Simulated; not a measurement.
The system is ZnCdSe2.

```
Cd Se Zn
1.0
     4.15045    0.00000    0.00000
     0.00000    4.15045    0.00000
     0.00000    0.00000    5.96197
Cd Se Zn
1 2 1
Direct
  0.00000 0.00000 0.00000
  0.50000 0.00000 0.27392
  0.00000 0.50000 0.72608
  0.50000 0.50000 0.50000
```

The cell comes from a database or a generator and needn't be the stable form of this composition.

Base run:

- Program: an electronic-structure code
- Functional: HSE06 form with a typed share of exact exchange
- Potentials or basis: built-in PAW
- Cutoff: 420 eV (not typed: the program's choice for these potentials)
- k mesh: 4 × 4 × 3
- Occupations: fermi-dirac, width 0.05 eV
- Spin: no spin polarisation

Its results: band gap on the k mesh 1.60 eV, direct; pressure 0.8 GPa; largest force 0.083 eV/Å.

Q: The run is repeated on the same cell with these changes: share of exact exchange from 0.2 to 0.3. What comes out?

A: Band gap on the k mesh 2.04 eV, direct; pressure 0.4 GPa; largest force 0.110 eV/Å.

Caveats: odd divisions of the mesh miss points on the zone boundary, where band edges often lie, so the gap on the mesh can be too wide; the PAW data sets come from PBE, with cores solved anew for the run's functional, which leaves a small shift of forces and pressure; the thresholds are loose for stress.

Run times: of two timed runs behind this (inputs of 4 atoms), the shorter needed 66 s of wall time and the longer 86 s, on 2 threads of Intel Xeon at 2.7 GHz. Launch command: `dft run input.yaml --threads 2 --pin off --max-ram 5632MiB --backend cpu --events-out ev --progress --plain --runs-dir out`. The hosts were shared, so the times are rough. The program was a development build.
